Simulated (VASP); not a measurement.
MnPd:

```
Pd Mn
1.0
     3.11013    0.00000    0.00000
     0.00000    3.11013    0.00000
     0.00000    0.00000    3.11013
Pd Mn
1 1
Direct
  0.50000 0.50000 0.50000
  0.00000 0.00000 0.00000
```

The cell comes from a database or a generator and needn't be the stable form of this composition.

* Program: VASP 6.6.1
* Task: single point
* Functional: PBE
* Potentials or basis: VASP PAW PBE potentials, release 64 (Pd, Mn_pv)
* Cutoff: 520 eV
* k mesh: 9 × 9 × 9
* Occupations: fermi-dirac, width 0.05 eV
* Spin: collinear spin, ferromagnetic start
* Starting moments: [0.0, 4.0] μB

On this cell: pressure 1.1 GPa; largest force zero by symmetry; net moment 4.36 μB per cell; site moments Pd +0.29; Mn +3.90 μB; band gap on the k mesh none (metal or under the smearing width).

The same run follows on a disturbed copy (atoms moved at random, drawn with an rms of 0.05 Å):

```
Pd Mn
1.0
     3.11013    0.00000    0.00000
     0.00000    3.11013    0.00000
     0.00000    0.00000    3.11013
Pd Mn
1 1
Direct
  0.50463 0.49761 0.49017
  0.01549 0.97644 0.00981
```

**Question.** What does the disturbed cell give?

**Answer.** The energy (extrapolated to zero smearing) moves by +12.1 meV/atom; pressure 1.6 GPa; largest force 0.512 eV/Å; net moment 4.35 μB per cell; site moments Pd +0.29; Mn +3.90 μB; band gap on the k mesh none (metal or under the smearing width).

Forces in eV/Å, atoms in the order of the input:
```
Pd   0.182 -0.350  0.326
Mn  -0.182  0.350 -0.326
```

Stress tensor (GPa, compression positive):
```
 1.74 -0.19  0.18
-0.19  1.50 -0.35
 0.18 -0.35  1.55
```

Of two timed runs behind this (PBE single point; inputs of 2 atoms), the shorter took 26 s of wall time and the longer 3.9 min, on one MPI rank of AMD EPYC 9R45 (Zen 5). Launch command: `mpirun -np 1 vasp_std > vasp.out`. The hosts were shared, so the times are rough.
